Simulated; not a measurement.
## Two states of VF2

```xyz
6
Lattice="4.7548 0.0000 0.0000 0.0000 4.7548 0.0000 0.0000 0.0000 3.2026" Properties=species:S:1:pos:R:3 pbc="T T T"
F     1.4502    1.4502    0.0000
F     0.9272    3.8276    1.6013
F     3.3046    3.3046    0.0000
F     3.8276    0.9272    1.6013
V     0.0000    0.0000    0.0000
V     2.3774    2.3774    1.6013
```

Single point with PBE, with U_eff = 1.51 eV on V d (all-electron-ortho-atomic projectors). Cutoff 420 eV, PAW datasets, 5×5×7 Γ-centred k mesh, tetrahedron filling.

State A: V5 down, V6 up (collinear spin). State B: V5 up, V6 up (collinear spin).

Compare the two self-consistent states.

State A is lower by 1.7 meV an atom at zero smearing.

| state | free energy (meV/atom) | largest moment in a small sphere (μB) | net moment (μB/cell) | gap on mesh (eV) | pressure (GPa) | largest force (eV/Å) |
| --- | --- | --- | --- | --- | --- | --- |
| A | 0.0 | 2.21 | 0.00 | 2.17 | 8.0 | 0.00 |
| B | 1.7 | 2.23 | 6.00 | 1.44 | 8.2 | 0.02 |

Origin: a database entry at a rescaled volume. Caveats: empty levels are not fully converged; forces and stress under tetrahedra may miss the slope of the energy; an odd or shifted mesh can miss the band edges, so this level's true gap may be smaller.

Timing: of two timed runs behind this (inputs of 6 atoms), the shorter took 50 s of wall time and the longer 98 s, on one thread (processor not recorded). The program was a development build.
